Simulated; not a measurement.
Structures of AlInAs2: which is lowest?

Plane-wave DFT with scalar-relativistic PAW potentials, cutoff 420 eV, Γ-centred meshes chosen by cell and gap, Gaussian smearing with energies taken to zero width. Every cell was relaxed (cell and atoms) in a run of its own, within the symmetry of its start. Functional: PBE.

Relaxed structures (starts from databases or built by putting these elements on another compound's sites):
A. R3m, 4 atoms in the computed cell, a = 4.208 Å, c = 20.652 Å; sites (symmetry × multiplicity) Al 3m × 3, In 3m × 3, As 3m × 3 + 3m × 3; start: built
B. P-4m2, 4 atoms in the computed cell, a = 4.203 Å, c = 5.961 Å; sites (symmetry × multiplicity) Al -4m2 × 1, In -4m2 × 1, As 2mm. × 2; start: built

Rank them by energy. Could pressure change the order?

| structure | group | E − E(lowest) (meV/atom) | V (Å³/atom) | gap on mesh (eV) |
| --- | --- | --- | --- | --- |
| B | P-4m2 | 0.0 | 26.33 | 0.48 |
| A | R3m | 11.7 | 26.39 | 0.36 |

B is lowest, 12 meV/atom under A. The two lowest differ in volume by under 3 %, too little for a first-order estimate of what pressure does to that pair (other pairs aren't weighed here); with rigid cells even 3 % in favour of the higher one would need about 2 GPa. Other structures may lie lower than all of these, and vibrations aren't counted.

Run times: of two timed runs behind this (PBE cell relaxation; inputs of 4 atoms), the shorter took 16 s of wall time and the longer 2.1 min, on one thread of Arm Neoverse V1 or Intel Xeon 6975P-C (Granite Rapids). Launch command: `dft run input.yaml --threads 1 --pin off --max-ram 2560MiB --backend cpu --events-out ev --progress --plain --runs-dir out`. The hosts were shared, and the program was a development build.
